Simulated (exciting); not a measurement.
# TaC (Fm-3m) in exciting: further runs, part 3 of 3

exciting sodium. Earlier steps stand in the parts before.

## 4. Band structure, LDA

Input file input.xml:

```xml
<input>
  <title>TaC</title>
  <structure speciespath="./" tshift="false">
    <crystal scale="1">
      <basevect>0.000000000000 4.200861175043 4.200861175043</basevect>
      <basevect>4.200861175043 0.000000000000 4.200861175043</basevect>
      <basevect>4.200861175043 4.200861175043 0.000000000000</basevect>
    </crystal>
    <species speciesfile="Ta.xml" rmt="2.3">
      <atom coord="0.000000000000 0.000000000000 0.000000000000"/>
    </species>
    <species speciesfile="C.xml" rmt="1.45">
      <atom coord="0.500000000000 0.500000000000 0.500000000000"/>
    </species>
  </structure>
  <groundstate do="fromscratch" ngridk="10 10 10" rgkmax="7.5" gmaxvr="14" lmaxapw="10" lmaxmat="10" lmaxvr="8" xctype="LDA_PW" stype="Fermi Dirac" swidth="0.00183747" nempty="14" ValenceRelativity="iora*" epsengy="1e-05" epspot="1e-05" maxscl="60" outputlevel="normal"/>
  <properties>
    <bandstructure>
      <plot1d>
        <path steps="80">
          <point coord="0 0 0" label="G"/>
          <point coord="0.5 0 0.5" label="X"/>
          <point coord="0.5 0.25 0.75" label="W"/>
          <point coord="0.375 0.375 0.75" label="K"/>
          <point coord="0 0 0" label="G"/>
          <point coord="0.5 0.5 0.5" label="L"/>
          <point coord="0.625 0.25 0.625" label="U"/>
          <point coord="0.5 0.25 0.75" label="W"/>
          <point coord="0.5 0.5 0.5" label="L"/>
          <point coord="0.375 0.375 0.75" label="K" breakafter="true"/>
          <point coord="0.625 0.25 0.625" label="U"/>
          <point coord="0.5 0 0.5" label="X"/>
        </path>
      </plot1d>
    </bandstructure>
  </properties>
</input>
```

Started as:

```
$ OMP_NUM_THREADS=1 exciting_smp
```

Results (log left out):

```
Free energy                                       : -425988.0341 eV
Band gap on the k mesh                            : none (metal or under the smearing width)
All electrons inside the program's atomic spheres : Ta 70.29; C 4.30 (radii Ta 2.3, C 1.45 bohr)
```

Levels at the corners of the path, in eV from the Fermi level:
```csv
point,band 11,band 12,band 13,band 14,band 15,band 16,band 17,band 18,band 19,band 20
Γ,-20.43,-14.59,-1.30,-1.30,-1.30,-0.37,-0.37,-0.37,0.71,0.71
X,-20.44,-12.48,-4.51,-4.44,-1.62,-1.62,2.69,4.17,4.17,6.98
W,-20.44,-11.55,-5.21,-4.87,-4.87,1.69,1.69,4.18,5.06,6.58
K,-20.44,-11.67,-5.80,-4.75,-3.74,-0.54,3.21,4.06,6.41,6.49
Γ,-20.43,-14.59,-1.30,-1.30,-1.30,-0.37,-0.37,-0.37,0.71,0.71
L,-20.43,-10.02,-8.66,-5.42,-5.42,2.78,2.78,3.77,5.57,10.09
U,-20.44,-11.67,-5.80,-4.75,-3.74,-0.54,3.21,4.06,6.41,6.49
W,-20.44,-11.55,-5.21,-4.87,-4.87,1.69,1.69,4.18,5.06,6.58
L,-20.43,-10.02,-8.66,-5.42,-5.42,2.78,2.78,3.77,5.57,10.09
K,-20.44,-11.67,-5.80,-4.75,-3.74,-0.54,3.21,4.06,6.41,6.49
U,-20.44,-11.67,-5.80,-4.75,-3.74,-0.54,3.21,4.06,6.41,6.49
X,-20.44,-12.48,-4.51,-4.44,-1.62,-1.62,2.69,4.17,4.17,6.98
```

Caveat: the log's total energy holds no entropy term; the free energy is that total less TS from the occupations; spin-orbit coupling is left out, which moves the levels of the heavy elements.

## 5. Band structure, LDA, spin-orbit coupling, no magnetisation

input.xml: that of step 4 with these lines changed.

```diff
@@ -15,3 +15,5 @@
   </structure>
-  <groundstate do="fromscratch" ngridk="10 10 10" rgkmax="7.5" gmaxvr="14" lmaxapw="10" lmaxmat="10" lmaxvr="8" xctype="LDA_PW" stype="Fermi Dirac" swidth="0.00183747" nempty="14" ValenceRelativity="iora*" epsengy="1e-05" epspot="1e-05" maxscl="60" outputlevel="normal"/>
+  <groundstate do="fromscratch" ngridk="7 7 7" rgkmax="7.5" gmaxvr="14" lmaxapw="10" lmaxmat="10" lmaxvr="8" xctype="LDA_PW" stype="Fermi Dirac" swidth="0.00183747" nempty="50" ValenceRelativity="iora*" epsengy="1e-05" epspot="1e-05" maxscl="60" outputlevel="normal">
+    <spin spinorb="true"/>
+  </groundstate>
   <properties>
```

Started as:

```
$ OMP_NUM_THREADS=1 exciting_smp
```

The run converged. Its results:

- Band gap on the k mesh: none (metal or under the smearing width)
- All electrons inside the program's atomic spheres: Ta 70.29; C 4.30 (radii Ta 2.3, C 1.45 bohr)

Levels at the corners of the path, in eV from the Fermi level:
| point | band 28 | band 29 | band 30 | band 31 | band 32 | band 33 | band 34 | band 35 |
| --- | --- | --- | --- | --- | --- | --- | --- | --- |
| Γ | -1.48 | -1.11 | -1.11 | -0.50 | -0.50 | -0.31 | -0.31 | -0.31 |
| X | -4.49 | -1.76 | -1.76 | -1.39 | -1.39 | 2.61 | 2.61 | 3.88 |
| W | -5.12 | -4.61 | -4.61 | 1.64 | 1.64 | 1.68 | 1.68 | 4.10 |
| K | -4.74 | -3.71 | -3.71 | -0.56 | -0.56 | 3.12 | 3.12 | 4.03 |
| Γ | -1.48 | -1.11 | -1.11 | -0.50 | -0.50 | -0.31 | -0.31 | -0.31 |
| L | -5.51 | -5.38 | -5.38 | 2.68 | 2.68 | 2.71 | 2.71 | 3.80 |
| U | -4.74 | -3.71 | -3.71 | -0.56 | -0.56 | 3.12 | 3.12 | 4.03 |
| W | -5.12 | -4.61 | -4.61 | 1.64 | 1.64 | 1.68 | 1.68 | 4.10 |
| L | -5.51 | -5.38 | -5.38 | 2.68 | 2.68 | 2.71 | 2.71 | 3.80 |
| K | -4.74 | -3.71 | -3.71 | -0.56 | -0.56 | 3.12 | 3.12 | 4.03 |
| U | -4.74 | -3.71 | -3.71 | -0.56 | -0.56 | 3.12 | 3.12 | 4.03 |
| X | -4.49 | -1.76 | -1.76 | -1.39 | -1.39 | 2.61 | 2.61 | 3.88 |

Caveat: total energies with spin-orbit coupling aren't reliable in this program, so none is listed and the log's shouldn't be used.

## 6. Density of states, acPBE

Input file input.xml:

```xml
<input>
  <title>TaC</title>
  <structure speciespath="./" tshift="false" cartesian="true">
    <crystal scale="1.88972612463">
      <basevect>0.000000000000 2.223000000000 2.223000000000</basevect>
      <basevect>2.223000000000 0.000000000000 2.223000000000</basevect>
      <basevect>2.223000000000 2.223000000000 0.000000000000</basevect>
    </crystal>
    <species speciesfile="Ta.xml" rmt="2.3">
      <atom coord="0.000000000000 0.000000000000 0.000000000000"/>
    </species>
    <species speciesfile="C.xml" rmt="1.45">
      <atom coord="4.200861175043 4.200861175043 4.200861175043"/>
    </species>
  </structure>
  <groundstate do="fromscratch" ngridk="10 10 10" rgkmax="6.5" gmaxvr="14" lmaxapw="10" lmaxmat="10" lmaxvr="8" xctype="GGA_AC_PBE" stype="Fermi Dirac" swidth="0.00183747" nempty="14" ValenceRelativity="iora*" epsengy="1e-05" epspot="1e-05" maxscl="60" outputlevel="normal"/>
  <properties>
    <dos nwdos="300" winddos="-0.8 0.6" inttype="tetra" ngrdos="100" nsmdos="1" lmirep="true"/>
    <chargedensityplot>
      <plot3d>
        <box grid="16 16 16">
          <origin coord="0 0 0"/>
          <point coord="1 0 0"/>
          <point coord="0 1 0"/>
          <point coord="0 0 1"/>
        </box>
      </plot3d>
    </chargedensityplot>
    <elfplot>
      <plot3d>
        <box grid="16 16 16">
          <origin coord="0 0 0"/>
          <point coord="1 0 0"/>
          <point coord="0 1 0"/>
          <point coord="0 0 1"/>
        </box>
      </plot3d>
    </elfplot>
    <exccplot>
      <plot3d>
        <box grid="16 16 16">
          <origin coord="0 0 0"/>
          <point coord="1 0 0"/>
          <point coord="0 1 0"/>
          <point coord="0 0 1"/>
        </box>
      </plot3d>
    </exccplot>
  </properties>
</input>
```

Potentials or basis: all-electron LAPW+lo, shipped species files, valence relativity iora*.

Started as:

```
$ OMP_NUM_THREADS=1 exciting_smp
```

The run converged. Its results:

* Free energy: -426293.4135 eV
* Band gap on the k mesh: none (metal or under the smearing width)
* All electrons inside the program's atomic spheres: Ta 70.25; C 4.32 (radii Ta 2.3, C 1.45 bohr)

Levels at points of the mesh, in eV from the Fermi level:
| k point | band 12 | band 13 | band 14 | band 15 | band 16 | band 17 | band 18 | band 19 | band 20 | band 21 |
| --- | --- | --- | --- | --- | --- | --- | --- | --- | --- | --- |
| (0.00, 0.00, 0.00) | -14.83 | -1.29 | -1.29 | -1.29 | -0.48 | -0.48 | -0.48 | 0.72 | 0.72 | 6.64 |
| (0.50, 0.00, 0.00) | -10.36 | -8.73 | -5.49 | -5.49 | 2.81 | 2.81 | 3.78 | 5.43 | 10.09 | 10.09 |
| (0.50, 0.50, 0.00) | -12.75 | -4.59 | -4.52 | -1.75 | -1.75 | 2.69 | 4.20 | 4.20 | 7.02 | 8.25 |

States per cell in windows of 1 eV (zero at the Fermi level; states under -8 eV left out):
```
from (eV)  total  Ta1 d  C2 p  Ta1 p  C2 s  Ta1 s  Ta1 f
     -8.0   0.43   0.07  0.08   0.01  0.01   0.04   0.00
     -7.0   0.79   0.14  0.16   0.02  0.02   0.05   0.00
     -6.0   1.22   0.29  0.27   0.05  0.01   0.02   0.00
     -5.0   2.44   0.65  0.53   0.10  0.01   0.00   0.01
     -4.0   0.70   0.20  0.17   0.02  0.00   0.00   0.01
     -3.0   0.34   0.08  0.09   0.01  0.00   0.00   0.01
     -2.0   0.42   0.13  0.09   0.01  0.00   0.00   0.01
     -1.0   0.50   0.21  0.07   0.01  0.00   0.00   0.01
      0.0   0.70   0.34  0.08   0.00  0.01   0.01   0.01
      1.0   0.95   0.53  0.09   0.00  0.01   0.01   0.02
      2.0   1.50   0.95  0.12   0.00  0.01   0.01   0.02
      3.0   1.85   1.20  0.18   0.01  0.01   0.03   0.02
      4.0   1.03   0.68  0.09   0.01  0.02   0.02   0.01
      5.0   0.54   0.27  0.06   0.01  0.02   0.03   0.01
      6.0   0.77   0.34  0.08   0.02  0.06   0.03   0.02
      7.0   1.15   0.48  0.09   0.04  0.13   0.04   0.02
```

Caveat: the log's total energy holds no entropy term; the free energy is that total less TS from the occupations; the tetrahedron DOS on this energy grid can lose part of the weight of narrow d or f bands. The run has no spin-orbit coupling, so splittings on Ta are missing.

## 7. Summary

| task | level | spin | k mesh | outputlevel | nempty | DOS window about the Fermi level (Ha) | rgkmax | gap on the mesh (eV) |
| --- | --- | --- | --- | --- | --- | --- | --- | --- |
| band structure | PBE | off | 10 × 10 × 10 | low | 14 | - | 7.5 | none |
| band structure | PBE | SOC, no magnetisation | 7 × 7 × 7 | normal | 50 | - | 7.5 | none |
| band structure | LDA | off | 10 × 10 × 10 | normal | 14 | - | 7.5 | none |
| band structure | LDA | SOC, no magnetisation | 7 × 7 × 7 | normal | 50 | - | 7.5 | none |
| density of states | acPBE | off | 10 × 10 × 10 | normal | 14 | [-0.8, 0.6] Ha | 6.5 | none |

Alike in all rows: potentials or basis all-electron LAPW+lo, shipped species files, valence relativity iora*; cell as given; smearing fermi-dirac 0.05 eV.

Every run on the cell as given and a fine mesh finds a metal.

Caveats: the free energy is that total less TS from the occupations (some runs); spin-orbit coupling is left out, which moves the levels of the heavy elements (some runs); the tetrahedron DOS on this energy grid can lose part of the weight of narrow d or f bands (some runs).

Compare energies only between runs with the same functional and basis.
